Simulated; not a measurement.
Write the native input for the program that does the following.

```yaml
Task: relaxation of the atoms
Functional: RPBE-LYP
Potentials_or_basis: all-electron LAPW, point nuclei
Basis_error_allowed: 0.001 eV/atom
k_mesh: 6 × 6 × 4
Occupations: fermi-dirac, width 0.05 eV
Spin: no spin polarisation
```

The system is HfS2.

```
Hf S
1.0
     3.63966    0.00000    0.00000
    -1.81983    3.15204    0.00000
     0.00000    0.00000    6.05556
Hf S
1 2
Cartesian
  0.0090 -0.1257 0.0403
  0.1158 2.1511 1.4263
  1.8558 1.1749 4.7208
```

The cell comes from a database or a generator and needn't be the stable form of this composition.

The cell isn't the ideal one: atoms moved at random.

These files were run (other wordings do the same):

input.yaml

```yaml
crystal:
  lattice:
    - [3.63966418, 0.0, 0.0]
    - [-1.81983209, 3.1520416411, 0.0]
    - [0.0, 0.0, 6.05556247]
  atoms:
    - { symbol: Hf, position: [-0.017476, -0.03989, 0.006663] }
    - { symbol: S, position: [0.373039, 0.682433, 0.235539] }
    - { symbol: S, position: [0.696242, 0.372744, 0.779585] }
kpoints:
  mp_grid: { grid: [6, 6, 4] }
scf:
  occupations: { method: fermi_dirac, width: 0.05 }
hamiltonian:
  xc: { exchange: rpbe, correlation: lyp }
  pseudopotentials:
    kind: all_electron
    lapw: { basis_error: 0.001 }
    nuclear_model: point
output:
  forces: true
  stress: true
relax:
  f_tol: 0.005
  max_steps: 60
```

Potentials or basis: all-electron LAPW, point nuclei.

Launch:

```sh
$ dft run input.yaml --threads 2 --pin off --max-ram 6144MiB --backend cpu --events-out ev --progress --plain --runs-dir out
```

It gave:

```yaml
Energy_gained_by_relaxing: 114.3 meV/atom
Ionic_steps: 6
Pressure_after_relaxing: 5.5 GPa
Band_gap_on_the_k_mesh: 1.18 eV
```

Caveat: spin-orbit coupling is left out, which moves the levels of the heavy elements.

It took 3.7 min on 2 threads of Arm Neoverse V1, with other jobs on the host, peak memory 0.64 GiB.
